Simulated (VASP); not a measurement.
Write the native input for VASP 6.6.1 that does the following.

| Property | Result |
| --- | --- |
| Task | relaxation of cell and atoms |
| Functional | PBE |
| Potentials or basis | VASP PAW PBE potentials, release 64 (Ti_sv, O) |
| Cutoff | 520 eV |
| k mesh | 10 × 10 × 6 |
| Occupations | gaussian, width 0.1 eV |
| Spin | no spin polarisation |
| Further INCAR settings | ALGO = Normal; EDIFF = 1e-06; IBRION = 2; EDIFFG = -0.01; NSW = 90; ISIF = 3 |

The structure of Ti2O lies in POSCAR:

```
Ti2O
1.0
    2.9194000000      0.0000000000      0.0000000000
   -1.4597000000      2.5282745600      0.0000000000
    0.0000000000      0.0000000000      4.7130000000
Ti O
2 1
Direct
    0.6666666700      0.3333333300      0.2787400000
    0.3333333300      0.6666666700      0.7212600000
    0.0000000000      0.0000000000      0.0000000000
```

One way to write it, as run:

INCAR

```
SYSTEM = Ti2O
  PREC = Accurate
  ENCUT = 520
  EDIFF = 1E-6
  ISMEAR = 0
  SIGMA = 0.1
  LREAL = .FALSE.
  LASPH = .TRUE.
  NELM = 120
  ALGO = Normal
  ISIF = 3
  LWAVE = .FALSE.
  LCHARG = .FALSE.
  GGA = PE
  IBRION = 2
  NSW = 90
  EDIFFG = -0.01
```

KPOINTS

```
Automatic mesh
0
G
  10 10 6
  0 0 0
```

Potentials or basis: VASP PAW PBE potentials, release 64 (Ti_sv, O).

Run with:

```console
$ cat potpaw_PBE.64/Ti_sv/POTCAR potpaw_PBE.64/O/POTCAR > POTCAR
$ mpirun -np 1 vasp_std > vasp.out
```

Results of the run:

* Relaxed volume: 12.31 Å³/atom
* Relaxed cell: a = 2.977 Å, b = 2.977 Å, c = 4.813 Å, α = 90.00°, β = 90.00°, γ = 120.00°
* Space group after relaxing (to 0.05 Å): P-3m1 (No. 164)
* Energy gained by relaxing: 43.6 meV/atom
* Ionic steps: 10
* Pressure after relaxing: 0.0 GPa
* Band gap on the k mesh: none (metal or under the smearing width)

Caveat: semilocal functionals often make such compounds metallic where correlation or magnetic order opens a gap, which also shifts bond lengths.

It took 5.6 min on 1 thread of Intel(R) Xeon(R) Platinum 8259CL CPU @ 2.50GHz (Skylake/Cascade Lake) (shared host), peak memory 0.18 GiB.
